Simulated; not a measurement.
# CrWN2 (R3m): reference runs

Reference runs on CrWN2: the cell as given and a disturbed copy.

All numbers are computed with an electronic-structure code; they aren't measurements. Logs are shortened: lines on timing, memory, paths and dates and some standing lists are left out, and cuts for length are marked.

### Step 1. The structure

Symmetry: R3m, No. 160, trigonal system. Conventional cell: a = 2.857 Å, b = 2.857 Å, c = 15.989 Å, α = 90.00°, β = 90.00°, γ = 120.00°. W (site symmetry 3m) has 6 N at 2.13 to 2.14 Å as nearest neighbours. Cr (site symmetry 3m) has 6 N at 2.11 Å as nearest neighbours. N (site symmetry 3m) is surrounded by 3 Cr at 2.11 Å and 3 W at 2.13 Å. Around N (site symmetry 3m) lie 3 Cr at 2.11 Å and 3 W at 2.14 Å.

The cell comes from a database or a generator and needn't be the stable form of this composition.

### Step 2. Single point, PBE, collinear spin, ferromagnetic start

The input, input.yaml:

```yaml
crystal:
  lattice:
    - [1.4284568561, 0.8247199504, 5.3295469576]
    - [-1.4284568561, 0.8247199504, 5.3295469576]
    - [0.0, -1.6494399008, 5.3295469576]
  atoms:
    - { symbol: W, position: [0.001612, 0.001612, 0.001612] }
    - { symbol: Cr, position: [0.167906, 0.167906, 0.167906], spin: 3.0 }
    - { symbol: "N", position: [0.752632, 0.752632, 0.752632] }
    - { symbol: "N", position: [0.583049, 0.583049, 0.583049] }
hamiltonian:
  xc: pbe
  pseudopotentials: { kind: paw }
magnetization:
  spin_polarized: true
kpoints:
  mp_grid: { grid: [11, 11, 11] }
scf:
  occupations: { method: fermi_dirac, width: 0.05 }
output:
  forces: true
  stress: true
  eigenvalues: true
  write_density: true
  write_potential: true
  elf: true
  volumetric_format: npy
```

Potentials or basis: built-in PAW.

Run with:

```bash
$ dft run input.yaml --threads 2 --pin off --max-ram 5120MiB --backend cpu --events-out ev --progress --plain --runs-dir out
```

What it wrote:

```text
Warning: RAYON_NUM_THREADS=2 ignored (pool sized by the plan → 2); use --threads N
basis.fft_grid_basis auto: the FFT boxes are laid along the combinations [[1, -1, 0], [0, 1, 0], [0, -1, 1]] of the cell's own vectors, 2.857, 5.579 and 2.857 Å long. The dense box has 20×40×20 points. Along the cell's own vectors, as sized, it would have 40×40×40, 4.00 times as many. Of the 6 symmetry operations that the crystal satisfies within crystal.symmetry.tolerance (time reversal apart; of a slab, those that keep its plane) the dense box along the cell's own vectors carries 6, and the one as laid loses 4 of those. basis.fft_grid_basis: typed keeps the cell's own vectors: state it where this run's energies or levels are differenced outside the engine with another run's, or held beside a run that keeps those vectors. Those combinations have planes normal to reciprocal vector 3, as the cell's own vectors have. Each planar average written beside output.write_density, output.write_potential has a row for each plane of the box: 20. The volumetric files lie along those combinations, not along the cell's own vectors: a cube or XSF file states them, and fields.json those of NumPy files.
Engine: dft, x86_64-unknown-linux-gnu
Pseudopotentials: kind: paw
Pseudopotential: W, paw, valence charge 14, recommended cutoff 420 eV (normal), W.paw
Pseudopotential: Cr, paw, valence charge 14, recommended cutoff 420 eV (normal), Cr.paw
Pseudopotential: N, paw, valence charge 5, recommended cutoff 420 eV (normal), N.paw
Functional definition: PBE
  parameter kappa = 0.804
  parameter beta = 0.06672455060314922
  exchange = pbe_x(kappa = kappa, mu = beta*pi^2/3)
  correlation = pbe_c(beta = beta)
Crystal: 4 atoms, lattice volume = 37.672 Å³
Basis set: ecut = 420 eV, 749 PW (Γ), FFT grids on a1−a2, a2, −a2+a3, exchange–correlation on 40×80×40 points (8 copies of the dense FFT grid, shifted against one another)
Bands: 25, of which v1, the nominal top of the filled ones, is band 19 counted from 1 (18 counted from 0)
Symmetry: 6 space group operations
Space group: R3m (ITA 160), of the structure as read, at distance tolerance 3.4e-5 Å
Magnetic group: BNS 160.65 (UNI 1295), of the structure as read, at distance tolerance 3.4e-5 Å
k-points: 146 of 1331 (time reversal used)
Non-local potential: W, projectors of the file, l = 0: 3, l = 1: 2, l = 2: 2, l = 3: 1
Non-local potential: Cr, projectors of the file, l = 0: 3, l = 1: 2, l = 2: 3, l = 3: 1
Non-local potential: N, projectors of the file, l = 0: 2, l = 1: 2, l = 2: 1
PAW form: soft (Blöchl's): semilocal exchange-correlation on the pseudo side does not see the compensation charge
PAW one-centre angular grid: W, 590 points (default); XC on 64 Gauss nodes
PAW one-centre angular grid: Cr, 590 points (default); XC on 64 Gauss nodes
PAW one-centre angular grid: N, 110 points (default); XC on 64 Gauss nodes
Initial density: superposition of atomic densities (chi_scale 0.1, normalization cell, long waves kept (reshape's long-wave potential 0.35 eV rms))
Starting moments: Σ|m| = 3 μB on 1 of 4 sites
Initial wavefunctions: pseudopotential atomic-orbital guess
Functional: x = pbe(κ = 0.804, μ = 0.2195149727645171), c = pbe(β = 0.06672455060314922)
SCF iter   1: F=—  HF=-14535.294364 eV  |F-HF|=—  |Δ(HF+E_count)|=         —  Δρ=8.26e-2 (↑7.92e-2 ↓8.26e-2)  dr2=2.28e1  dr2_m=1.09e-1  M=2.395 μB ∫|m|=2.464 μB  β_m=0.30  ethr=3.10e-3  ⟨swp⟩=5.6  Hψ=26395  notcnv=0
Mixer restart at iter 1: flushing history
preconditioner: auto → Kerker (q_TF=auto, 2.732 Å⁻¹)  [metal: Δε(μ)=0.005 eV  Ē_g=10.144 eV  σ=0.050 eV  W_gap=0.02  n_scr=16 (ndim 8)  ℏωp=28.4 eV  f_vac=0.000  D(μ)=2.41/eV (n_scr^D=28)]
spin=Collinear: Kerker preconditioning applied to the charge; magnetization (m = ρ↑ − ρ↓) channel mixes plain (no charge-response kernel on spin).
SCF iter   2: F=—  HF=-14533.166903 eV  |F-HF|=—  |Δ(HF+E_count)|=    2.13e0  Δρ=5.14e-2 (↑4.62e-2 ↓5.14e-2)  dr2=8.66e0  dr2_m=1.52e-1  M=2.174 μB ∫|m|=2.247 μB  β_m=0.48  ethr=3.10e-3  ⟨swp⟩=2.4  Hψ=14306  notcnv=0  defer=198
SCF iter   3: F=—  HF=-14531.810716 eV  |F-HF|=—  |Δ(HF+E_count)|=    1.36e0  Δρ=1.83e-2 (↑1.83e-2 ↓1.80e-2)  dr2=6.80e-1  dr2_m=4.08e-2  M=1.978 μB ∫|m|=2.056 μB  β_m=0.62  ethr=3.10e-3  ⟨swp⟩=3.7  Hψ=14855  notcnv=0  defer=196
SCF iter   4: F=—  HF=-14531.707708 eV  |F-HF|=—  |Δ(HF+E_count)|=   1.03e-1  Δρ=1.88e-2 (↑1.88e-2 ↓5.83e-3)  dr2=1.31e-1  dr2_m=3.33e-2  M=1.809 μB ∫|m|=1.887 μB  β_m=0.62  ethr=1.79e-3  ⟨swp⟩=2.2  Hψ=11202  notcnv=0  defer=136
SCF iter   5: F=—  HF=-14531.734806 eV  |F-HF|=—  |Δ(HF+E_count)|=   2.71e-2  Δρ=3.40e-3 (↑3.40e-3 ↓2.53e-3)  dr2=1.18e-2  dr2_m=3.52e-4  M=1.844 μB ∫|m|=1.919 μB  β_m=0.72  ethr=3.45e-4  ⟨swp⟩=2.4  Hψ=14175  notcnv=0  defer=136
SCF iter   6: F=—  HF=-14531.736332 eV  |F-HF|=—  |Δ(HF+E_count)|=   1.53e-3  Δρ=1.77e-3 (↑1.77e-3 ↓1.06e-3)  dr2=1.66e-3  dr2_m=3.37e-4  M=1.823 μB ∫|m|=1.896 μB  β_m=0.79  ethr=3.12e-5  ⟨swp⟩=2.4  Hψ=12525  notcnv=0  defer=129
SCF iter   7: F=—  HF=-14531.736133 eV  |F-HF|=—  |Δ(HF+E_count)|=   1.99e-4  Δρ=9.53e-4 (↑9.53e-4 ↓5.70e-4)  dr2=1.09e-3  dr2_m=2.24e-5  M=1.828 μB ∫|m|=1.900 μB  β_m=0.90  ethr=4.38e-6  ⟨swp⟩=2.0  Hψ=13508  notcnv=0  defer=129
SCF iter   8: F=—  HF=-14531.736374 eV  |F-HF|=—  |Δ(HF+E_count)|=   2.41e-4  Δρ=3.85e-4 (↑3.85e-4 ↓2.85e-4)  dr2=1.88e-4  dr2_m=2.38e-6  M=1.824 μB ∫|m|=1.896 μB  β_m=0.86  ethr=2.87e-6  ⟨swp⟩=1.9  Hψ=8050  notcnv=0  defer=129
SCF iter   9: F=—  HF=-14531.736383 eV  |F-HF|=—  |Δ(HF+E_count)|=   8.53e-6  Δρ=2.97e-4 (↑2.97e-4 ↓1.82e-4)  dr2=2.01e-5  dr2_m=1.68e-5  M=1.818 μB ∫|m|=1.889 μB  β_m=0.79  ethr=4.94e-7  ⟨swp⟩=2.1  Hψ=10040  notcnv=0  defer=129
SCF iter  10: F=—  HF=-14531.736377 eV  |F-HF|=—  |Δ(HF+E_count)|=   5.53e-6  Δρ=4.35e-4 (↑4.35e-4 ↓1.73e-4)  dr2=3.75e-5  dr2_m=3.06e-5  M=1.814 μB ∫|m|=1.885 μB  β_m=0.79  ethr=5.28e-8  ⟨swp⟩=2.6  Hψ=11857  notcnv=0  defer=129
SCF iter  11: F=—  HF=-14531.736373 eV  |F-HF|=—  |Δ(HF+E_count)|=   4.08e-6  Δρ=2.42e-4 (↑2.42e-4 ↓7.69e-5)  dr2=1.48e-5  dr2_m=8.31e-6  M=1.811 μB ∫|m|=1.883 μB  β_m=0.89  ethr=5.28e-8  ⟨swp⟩=2.0  Hψ=9277  notcnv=0  defer=129
SCF iter  12: F=—  HF=-14531.736370 eV  |F-HF|=—  |Δ(HF+E_count)|=   2.77e-6  Δρ=4.99e-5 (↑4.99e-5 ↓2.14e-5)  dr2=1.10e-6  dr2_m=3.60e-7  M=1.811 μB ∫|m|=1.883 μB  β_m=0.79  ethr=3.88e-8  ⟨swp⟩=2.3  Hψ=9639  notcnv=0  defer=129
SCF iter  13: F=—  HF=-14531.736370 eV  |F-HF|=—  |Δ(HF+E_count)|=   2.02e-7  Δρ=4.19e-6 (↑4.19e-6 ↓1.77e-6)  dr2=9.62e-9  dr2_m=9.85e-10  M=1.811 μB ∫|m|=1.883 μB  β_m=0.88  ethr=2.90e-9  ⟨swp⟩=2.4  Hψ=10189  notcnv=0  defer=129
SCF iter  14: F=-14531.736370 eV  HF=-14531.736370 eV  |F-HF|=8.43e-9  |Δ(HF+E_count)|=   3.67e-9  Δρ=2.95e-6 (↑2.95e-6 ↓1.06e-6)  dr2=9.26e-9  dr2_m=3.97e-10  M=1.811 μB ∫|m|=1.883 μB  ethr=2.53e-11  ⟨swp⟩=7.4  Hψ=40612  notcnv=0
SCF 1 converged in 14 iterations: F = -14531.736370 eV  dr2 = 9.26e-9
SCF converged after 14 iterations
Magnetization: 1.8110 μB (19.9055 up, 18.0945 down)
Absolute magnetization: 1.8842 μB (∫|ρ↑−ρ↓|, with the PAW one-centre terms)
Spin contamination: 0.0474 ħ² per cell (⟨S²⟩ above its minimum at these occupations)
Per-site moments (μB) at R_I (Å): [(0.0252192760616313, 0.8788893671408858), (1.5277732477675883, 0.868367111100716), (-0.004626441335124847, 0.868904213185997), (0.008502700568671605, 0.868367111100716)]
Free energy (F): -14531.736370 eV
Harris-Foulkes:  -14531.736370 eV  (|F-HF|=8.43e-9)
Internal energy: -14531.709953 eV  (E = F + TS)
E sigma→0 (E₀):  -14531.723162 eV
Entropy (-TS):   -0.026417 eV (-6.604 meV/atom)
Fermi energy:    20.587660 eV
--- Per-component energies (eV) ---
  E_band       = -167.967850
  E_kinetic    = 1060.440336
  E_local      = -2094.207141  (includes V_loc(G=0)·N_el)
  E_nonlocal   = 171.741365
  E_hartree    = 835.072253
  E_xc         = -528.067754
  E_vxc        = -571.589908  (∫ρ·V_xc dr)
  E_paw        = -10013.514753  (= ΣΔE_a)
  E_vpaw       = -404.500430  (= ΣTr[D̂ρ^β])
  E_aug_tail   = 0.000449  (compensation charges beyond the density's cutoff)
  E_ewald      = -3963.174708
  E_smearing   = -0.026417  (= −TS)
  E_closure    = 0.000000  (closes the sum)
  Σ components = -14531.736370   (vs F -14531.736370, Δ=0.00e0)
--- Forces (eV/Å), atoms counted from 1 ---
  atom   1  W      0.00000000    -0.00000000    -0.27483900
  atom   2  Cr     0.00000000    -0.00000000    -0.28631684
  atom   3  N      0.00000000     0.00000000     0.29005478
  atom   4  N      0.00000000     0.00000000     0.27107717
  max |Σ_I F_I| component: 2.39e-5 eV/Å
--- Stress (GPa, compression-positive) ---
        4.807167       0.000000       0.000000
        0.000000       4.807167      -0.000000
        0.000000      -0.000000      -0.330405
  P = ⅓ Tr σ = 3.0946 GPa (30.946 kbar)
--- Band table (eV; the first three rows and the last of 292) ---
  k-point 0 ↑: bands = ["-55.0215", "-52.3467", "-23.7590", "-23.6175", "-23.6175", "-19.5191", "-18.8384", "-18.8384", "1.8460", "4.5287", "10.4241", "15.3736", "15.3736", "15.3897", "15.3897", "16.3585", "17.3336", "19.0141", "19.0141", "20.4246", "20.4246", "20.8716", "21.8475", "21.8475", "23.6119"]
  k-point 1 ↑: bands = ["-55.0157", "-52.3441", "-23.7548", "-23.6376", "-23.6221", "-19.5050", "-18.9192", "-18.8561", "2.0203", "4.4915", "10.6640", "14.9001", "15.2301", "15.2427", "15.5771", "16.3998", "16.9644", "18.8856", "19.0599", "20.2086", "20.6417", "20.9755", "21.8947", "22.0799", "23.4714"]
  k-point 2 ↑: bands = ["-55.0001", "-52.3372", "-23.7437", "-23.6912", "-23.6345", "-19.4668", "-19.1317", "-18.9035", "2.5016", "4.3955", "11.2670", "13.9457", "14.7417", "15.0787", "15.8005", "15.9534", "16.9235", "18.4736", "19.2494", "19.9992", "20.3732", "21.4743", "22.3161", "22.5684", "23.4986"]
  k-point 145 ↓: bands = ["-54.9962", "-50.5391", "-22.2365", "-21.7393", "-21.7224", "-19.5012", "-18.8893", "-18.8262", "2.7021", "3.5698", "12.3686", "13.9934", "14.5175", "14.9721", "16.3923", "16.4137", "18.3563", "19.6115", "20.1869", "20.8770", "21.0569", "21.2099", "22.9808", "23.2850", "23.8646"]
```

Wall time 43 s (2 threads of Intel Xeon at 2.70GHz, shared host); peak memory 0.59 GiB.

Results:

| Item | Value |
| --- | --- |
| Free energy | -14531.7364 eV |
| Pressure | 3.1 GPa |
| Largest force | 0.290 eV/Å |
| Band gap on the k mesh | none (metal or under the smearing width) |
| Net moment | 1.81 μB per cell |
| Absolute moment | 1.88 μB per cell |
| Site moments | W +0.03; Cr +1.53; N -0.00, +0.01 μB |

Forces in eV/Å, atoms in the order of the input:
```
W    0.000  0.000 -0.275
Cr   0.000  0.000 -0.286
N    0.000  0.000  0.290
N    0.000  0.000  0.271
```

Stress tensor (GPa, compression positive):
```
 4.81  0.00  0.00
 0.00  4.81  0.00
 0.00  0.00 -0.33
```

Caveat: the pressure holds a Pulay correction of +0.6 GPa for the finite cutoff; a cell with one magnetic atom can't hold antiferromagnetic order, which such compounds often take.

### Step 3. Single point, PBE, collinear spin, ferromagnetic start (atoms moved at random, drawn with an rms of 0.05 Å)

Changes to input.yaml since step 2:

```diff
@@ -6,6 +6,6 @@
   atoms:
-    - { symbol: W, position: [0.001612, 0.001612, 0.001612] }
-    - { symbol: Cr, position: [0.167906, 0.167906, 0.167906], spin: 3.0 }
-    - { symbol: "N", position: [0.752632, 0.752632, 0.752632] }
-    - { symbol: "N", position: [0.583049, 0.583049, 0.583049] }
+    - { symbol: W, position: [-0.005672, 0.003446, 0.004768] }
+    - { symbol: Cr, position: [0.13639, 0.190809, 0.180388], spin: 3.0 }
+    - { symbol: "N", position: [0.742441, 0.746802, 0.770973] }
+    - { symbol: "N", position: [0.580494, 0.584213, 0.577452] }
 hamiltonian:
```

Potentials or basis: built-in PAW.

Run with:

```bash
$ dft run input.yaml --threads 2 --pin off --max-ram 5120MiB --backend cpu --events-out ev --progress --plain --runs-dir out
```

What it wrote:

```text
Warning: RAYON_NUM_THREADS=2 ignored (pool sized by the plan → 2); use --threads N
basis.fft_grid_basis auto: the FFT boxes are laid along the combinations [[1, -1, 0], [0, 1, 0], [0, -1, 1]] of the cell's own vectors, 2.857, 5.579 and 2.857 Å long. The dense box has 20×40×20 points. Along the cell's own vectors, as sized, it would have 40×40×40, 4.00 times as many. basis.fft_grid_basis: typed keeps the cell's own vectors: state it where this run's energies or levels are differenced outside the engine with another run's, or held beside a run that keeps those vectors. Those combinations have planes normal to reciprocal vector 3, as the cell's own vectors have. Each planar average written beside output.write_density, output.write_potential has a row for each plane of the box: 20. The volumetric files lie along those combinations, not along the cell's own vectors: a cube or XSF file states them, and fields.json those of NumPy files.
Engine: dft, x86_64-unknown-linux-gnu
Pseudopotentials: kind: paw
[... 76 lines left out ...]
--- Stress (GPa, compression-positive) ---
        6.800481      -0.210701      -0.456947
       -0.210701       5.130097       0.293978
       -0.456943       0.293979      -2.378745
  P = ⅓ Tr σ = 3.1839 GPa (31.839 kbar)
--- Band table (eV; the first three rows and the last of 1332) ---
  k-point 0 ↑: bands = ["-55.0295", "-52.3726", "-23.7943", "-23.6505", "-23.6361", "-19.5224", "-18.8355", "-18.8330", "1.8729", "4.5246", "10.4374", "15.2277", "15.3203", "15.5363", "15.5985", "16.2951", "17.3475", "18.9602", "19.0535", "20.3225", "20.5004", "20.7974", "21.6965", "21.7962", "23.4600"]
  k-point 1 ↑: bands = ["-55.0237", "-52.3700", "-23.7902", "-23.6619", "-23.6497", "-19.5086", "-18.9135", "-18.8524", "2.0442", "4.4924", "10.6798", "14.9429", "15.1742", "15.2951", "15.6644", "16.3277", "16.9978", "18.8794", "19.0447", "20.1662", "20.6413", "20.9642", "21.7302", "22.0429", "23.3948"]
  k-point 2 ↑: bands = ["-55.0082", "-52.3630", "-23.7792", "-23.7133", "-23.6648", "-19.4713", "-19.1232", "-18.8994", "2.5171", "4.4105", "11.2938", "13.9959", "14.7362", "15.0476", "15.7978", "15.9543", "16.9304", "18.4978", "19.2218", "19.9715", "20.4150", "21.4549", "22.1639", "22.5487", "23.4268"]
  k-point 665 ↓: bands = ["-54.9393", "-50.4032", "-22.0850", "-21.9024", "-21.6823", "-19.7316", "-19.3251", "-19.0212", "4.0888", "4.4569", "11.3465", "12.8218", "13.4112", "14.7799", "15.0420", "15.8262", "17.7849", "19.5174", "22.4758", "22.5195", "22.6372", "23.1835", "23.3841", "24.1608", "24.5719"]
```

It took 2.9 min on 2 threads of Intel Xeon at 2.70GHz, shared host; peak memory 1.3 GiB.

Results:

| Item | Value |
| --- | --- |
| Free energy | -14531.6868 eV |
| Pressure | 3.2 GPa |
| Largest force | 0.818 eV/Å |
| Band gap on the k mesh | none (metal or under the smearing width) |
| Net moment | 1.95 μB per cell |
| Absolute moment | 2.02 μB per cell |
| Site moments | W +0.02; Cr +1.59; N +0.00, +0.01 μB |

Forces on the atoms (eV/Å):
```
W   -0.031 -0.164 -0.018
Cr   0.465  0.043 -0.562
N   -0.256  0.355 -0.183
N   -0.178 -0.235  0.763
```

Stress tensor (GPa, compression positive):
```
 6.80 -0.21 -0.46
-0.21  5.13  0.29
-0.46  0.29 -2.38
```

Levels at points of the mesh, in eV from the Fermi level:
Spin up:
| k point | band 17 | band 18 | band 19 | band 20 | band 21 | band 22 | band 23 | band 24 |
| --- | --- | --- | --- | --- | --- | --- | --- | --- |
| (0.00, 0.00, 0.00) | -3.24 | -1.63 | -1.53 | -0.26 | -0.09 | 0.21 | 1.11 | 1.21 |
Spin down:
```csv
k point,band 15,band 16,band 17,band 18,band 19,band 20,band 21,band 22
"(0.00, 0.00, 0.00)",-4.80,-3.73,-3.20,0.08,0.25,0.40,0.72,1.09
```

Caveat: the pressure holds a Pulay correction of +0.6 GPa for the finite cutoff; a cell with one magnetic atom can't hold antiferromagnetic order, which such compounds often take. Spin-orbit coupling is left out, which matters for the levels of W.
